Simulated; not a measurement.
## Convergence of Nb₂N with the half-step-shifted k-point mesh

Method: DFT PBE, scalar-relativistic, plane waves, PAW.

```xyz
9
Lattice="5.3347 0.0000 0.0000 -2.6673 4.6200 0.0000 0.0000 0.0000 5.0121" Properties=species:S:1:pos:R:3 pbc="T T T"
Nb   -0.8913    1.5438    3.7706
Nb    1.7827    0.0000    3.7706
Nb    1.7760    3.0761    3.7706
Nb   -1.7760    3.0761    1.2415
Nb    3.5520    0.0000    1.2415
Nb    0.8913    1.5438    1.2415
N     2.6673    1.5400    2.5061
N     0.0000    3.0800    2.5061
N     0.0000    0.0000    0.0000
```

The plane-wave cutoff is 420 eV, the occupation rule is Gaussian smearing, 0.1 eV and the spin treatment is unpolarised.

The atoms stay fixed while the half-step-shifted k-point mesh is varied. ΔE is the energy extrapolated to zero smearing, less that of the reference run (12×12×8 Γ-centred mesh, Gaussian smearing 0.1 eV). The cell isn't necessarily relaxed at this level. Pressure is positive in compression. The shift lowers the symmetry that the mesh keeps.

```csv
shifted mesh,ΔE (meV/atom),P (GPa),largest change of a force component (eV/Å),irreducible points
6×6×4,3.17,-3.06,0.042,42
6×6×6,1.02,-3.07,0.023,63
6×6×8,-0.22,-3.10,0.020,84
```

Cost: 3 runs of about 2.2 core-minutes in all, on Intel Xeon Processor @ 2.50GHz (Skylake/Cascade Lake) (shared hosts).